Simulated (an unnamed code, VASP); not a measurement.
This is a calculation of FePt3 (Isoferroplatinum) for VASP 6.6.1.

INCAR

```
SYSTEM = FePt3
ALGO = Normal
EDIFF = 1E-7
ENCUT = 520
ISIF = 2
ISMEAR = -1
ISPIN = 2
LASPH = .True.
LCHARG = .False.
LMAXMIX = 4
LMIXTAU = .True.
LORBIT = 11
LREAL = .False.
LWAVE = .False.
MAGMOM = 0 0 0 3
METAGGA = R2SCAN
NBANDS = 31
NELM = 120
PREC = Accurate
SIGMA = 0.05
```

File KPOINTS:

```
k-points
0
Gamma
  7 7 7
  0 0 0
```

The input POSCAR:

```
FePt3
1.0
    3.8640000000      0.0000000000      0.0000000000
    0.0000000000      3.8640000000      0.0000000000
    0.0000000000      0.0000000000      3.8640000000
Pt Fe
3 1
Direct
    0.5000000000      0.5000000000      0.0000000000
    0.5000000000      0.0000000000      0.5000000000
    0.0000000000      0.5000000000      0.5000000000
    0.0000000000      0.0000000000      0.0000000000
```

KPOINTS_OPT

```
path GXMGRX,MR
20
line-mode
reciprocal
 0.0000000000  0.0000000000  0.0000000000  G
 0.0000000000  0.5000000000  0.0000000000  X

 0.0000000000  0.5000000000  0.0000000000  X
 0.5000000000  0.5000000000  0.0000000000  M

 0.5000000000  0.5000000000  0.0000000000  M
 0.0000000000  0.0000000000  0.0000000000  G

 0.0000000000  0.0000000000  0.0000000000  G
 0.5000000000  0.5000000000  0.5000000000  R

 0.5000000000  0.5000000000  0.5000000000  R
 0.0000000000  0.5000000000  0.0000000000  X

 0.5000000000  0.5000000000  0.0000000000  M
 0.5000000000  0.5000000000  0.5000000000  R
```

Potentials or basis: VASP PAW PBE potentials, release 64 (Pt, Fe).

Run with:

```bash
$ cat potpaw_PBE.64/Pt/POTCAR potpaw_PBE.64/Fe/POTCAR > POTCAR
$ mpirun -np 1 vasp_std > vasp.out
```

Problem. Translate it to the unnamed code. Potentials there: unnamed-code PAW.

Solution. As run (the cutoff follows the program's own potentials):

input.yaml

```yaml
crystal:
  lattice:
    - [3.864, 0.0, 0.0]
    - [0.0, 3.864, 0.0]
    - [0.0, 0.0, 3.864]
  atoms:
    - { symbol: Pt, position: [0.5, 0.5, 0.0] }
    - { symbol: Pt, position: [0.5, 0.0, 0.5] }
    - { symbol: Pt, position: [0.0, 0.5, 0.5] }
    - { symbol: Fe, position: [0.0, 0.0, 0.0], spin: 3.0 }
hamiltonian:
  xc: r2scan
  pseudopotentials: { kind: paw }
magnetization:
  spin_polarized: true
kpoints:
  mp_grid: { grid: [7, 7, 7] }
  band_path:
    path:
      - [[0.0, 0.0, 0.0], [0.0, 0.5, 0.0], [0.5, 0.5, 0.0], [0.0, 0.0, 0.0], [0.5, 0.5, 0.5], [0.0, 0.5, 0.0]]
      - [[0.5, 0.5, 0.0], [0.5, 0.5, 0.5]]
    npoints: 14
scf:
  occupations: { method: fermi_dirac, width: 0.05 }
  n_extra_bands: 10
output:
  forces: true
  stress: true
  eigenvalues: true
  fatbands: true
```

Potentials or basis: unnamed-code PAW.

Launch:

```bash
$ dft run input.yaml --threads 1 --pin off --max-ram 3584MiB --backend cpu --events-out ev --progress --plain --runs-dir out
```

Both were run:

|  | VASP | unnamed code | unnamed code less VASP |
| --- | --- | --- | --- |
| gap on the k mesh at the Fermi level (eV) | none | none | - |
| pressure (GPa) | 5.8 | 5.5 | -0.33 |
| net moment per atom (μB) | 1.21 | 1.21 | +0.005 |
| size of the moment on the site where the two differ most (μB) | 3.50 | 3.55 | +0.051 |

Site moments also hang on the region over which each program counts them. A gap of «none» marks a metal or a gap that the smearing closes. With one functional, cell and mesh, what is left measures potentials, basis and numerics. The two sets of potentials don't hold the same shells in valence.

Caveats: spin-orbit coupling is left out, which moves the levels of the heavy elements; the PAW data sets were made with another functional, which shifts forces and pressure a little (VASP); the magnetic or orbital state may not be the lowest (unnamed code); the PAW data sets come from PBE, with cores solved anew for the run's functional, which leaves a small shift of forces and pressure (unnamed code).

How long it took:

- unnamed code: 49 s of wall time on 1 thread of an Intel Xeon at 2.3 GHz, started by `dft run input.yaml --threads 1 --pin off --max-ram 3584MiB --backend cpu --events-out ev --progress --plain --runs-dir out`.

Each time is that of a single run on a host shared with other jobs, which can slow it. A run may also have computed things that aren't shown. The unnamed code was a development build.
